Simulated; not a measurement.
This script drives the program through its Python package.

`soc_ptrh.py`
```python
"""Levels of PtRh without and with spin-orbit coupling."""

import warnings

import dft as az

warnings.simplefilter("ignore", az.DeckWarning)

crystal = (
    az.Lattice.of((1.370261, 0.79112, 4.47624), (-1.370261, 0.79112, 4.47624), (0.0, -1.582241, 4.47624))
    .atom("Rh", (0.5, 0.5, 0.5))
    .atom("Pt", (0.0, 0.0, 0.0))
)

calculation = (
    crystal.calculation()
    .functional(az.Functional.LDA)
    .kpoints(13)
    .occupations(az.OccupationsMethod.COLD, width=0.15)
    .band_table()
)
for label, variant in (("scalar-relativistic", calculation), ("spin-orbit", calculation.spin(soc=True))):
    summary = variant.run().report
    zero = summary["band_edges_ev"][0] if summary.get("band_edges_ev") else summary["fermi_energy_ev"]
    near = [round(e - zero, 3) for e in summary["eigenvalues_ev"][0] if abs(e - zero) < 4]
    print(label)
    print("  band edges (eV):", [round(e, 3) for e in summary.get("band_edges_ev") or []] or "none reported")
    print("  levels at k =", summary["kpoints_frac"][0], "within 4 eV of the zero:", near)
```

It is started by `python soc_ptrh.py`. Estimate its wall time and peak memory on 1 thread of Arm Neoverse V2 (shared host).

It took about 45 s, with a peak of 0.78 GiB, for 2 runs of the engine.

```console
$ python soc_ptrh.py
scalar-relativistic
  band edges (eV): none reported
  levels at k = [0.0, 0.0, 0.0] within 4 eV of the zero: [-3.966, -3.966, -3.389, -3.2, -3.2, -1.321, -1.321, -0.01, 0.285, 0.285]
spin-orbit
  band edges (eV): none reported
  levels at k = [0.0, 0.0, 0.0] within 4 eV of the zero: [-3.746, -3.746, -3.488, -3.488, -3.215, -3.215, -3.025, -3.025, -1.297, -1.297, -1.244, -1.244, -0.125, -0.125, 0.135, 0.135, 0.463, 0.463]
```

Reading the output:
- This cell is a computed structure, which may not be the phase found in nature.
- Levels are Kohn-Sham eigenvalues on this mesh.
- With spin-orbit coupling each level holds one electron and, with inversion or at time-reversal points, comes in pairs; a window in energy can cut a split set.
